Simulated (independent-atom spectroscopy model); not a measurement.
Na₃Bi: electron backscattering and penetration

Material: Na₃Bi, density 3.72 g/cm³ (from a cell in the Crystallography Open Database). Monte Carlo simulation with 6000 electron tracks, free-atom Dirac elastic cross sections and the Joy-Luo stopping power; no straggling, secondaries or channelling.

Beam tilt 0° from the normal.

```tsv
beam (keV)	backscatter coefficient	mean exit energy / beam energy	depth holding 99 % of tracks (nm)	median deposition depth (nm)	radius holding 90 % of exits (nm)
10	0.38	0.73	910	270	440
15	0.39	0.74	1700	490	830
30	0.42	0.75	5000	1500	2600
```

Run: 1.6 s of CPU time on 1 thread of Intel(R) Xeon(R) Processor @ 2.60GHz (shared host), peak memory 0.87 GiB.
